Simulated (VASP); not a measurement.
MnSn3:

```
CELL_PARAMETERS angstrom
6.43926 0.00000 0.00000
-3.21963 5.57657 0.00000
0.00000 0.00000 5.46417
ATOMIC_POSITIONS crystal
Sn 0.34193 0.17097 0.75000
Sn 0.82903 0.17097 0.75000
Sn 0.82903 0.65807 0.75000
Sn 0.65807 0.82903 0.25000
Sn 0.17097 0.82903 0.25000
Sn 0.17097 0.34193 0.25000
Mn 0.66667 0.33333 0.25000
Mn 0.33333 0.66667 0.75000
```

The cell comes from a database or a generator and needn't be the stable form of this composition.

- Program: VASP 6.6.1
- Task: single point
- Functional: PBE
- Potentials or basis: VASP PAW PBE potentials, release 64 (Sn_d, Mn_pv)
- Cutoff: 520 eV
- k mesh: 5 × 5 × 5
- Occupations: fermi-dirac, width 0.05 eV
- Spin: collinear spin, ferromagnetic start
- Starting moments: [0.0, 0.0, 0.0, 0.0, 0.0, 0.0, 4.0, 4.0] μB

On this cell: pressure -0.6 GPa; largest force 0.099 eV/Å; net moment 7.97 μB per cell; site moments Sn -0.04; Mn +3.94 μB; band gap on the k mesh none (metal or under the smearing width).

The same run follows on a disturbed copy (atoms moved at random, drawn with an rms of 0.05 Å):

```xyz
8
Lattice="6.4393 0.0000 0.0000 -3.2196 5.5766 0.0000 0.0000 0.0000 5.4642" Properties=species:S:1:pos:R:3 pbc="T T T"
Sn    1.6856    0.9703    4.0735
Sn    4.7798    0.9832    4.0842
Sn    3.2520    3.6928    4.1158
Sn    1.5644    4.5785    1.3746
Sn   -1.5783    4.5955    1.3350
Sn   -0.0448    1.9033    1.4066
Mn    3.2187    1.8497    1.3533
Mn    0.0352    3.7118    4.0760
```

Question: What changes?

Answer: The energy (extrapolated to zero smearing) moves by +0.6 meV/atom; pressure -0.5 GPa; largest force 0.124 eV/Å; net moment 7.95 μB per cell; site moments Sn -0.05, -0.04; Mn +3.94 μB; band gap on the k mesh none (metal or under the smearing width).

Forces on the atoms (eV/Å):
```
Sn   0.004  0.047  0.043
Sn   0.010 -0.038  0.068
Sn  -0.057 -0.030 -0.048
Sn  -0.098 -0.011 -0.021
Sn   0.076  0.084  0.033
Sn   0.062 -0.020 -0.106
Mn  -0.025 -0.041  0.007
Mn   0.028  0.010  0.023
```

Stress tensor (GPa, compression positive):
```
-0.51 -0.08  0.05
-0.08 -0.52 -0.02
 0.05 -0.02 -0.49
```

Run times: of two timed runs behind this (PBE single point; inputs of 8 atoms), the shorter took 8.5 min of wall time and the longer 29 min, on one MPI rank of Intel Xeon 6975P-C (Granite Rapids). Launch command: `mpirun -np 1 vasp_std > vasp.out`. The hosts were shared with other jobs, which can slow a run.
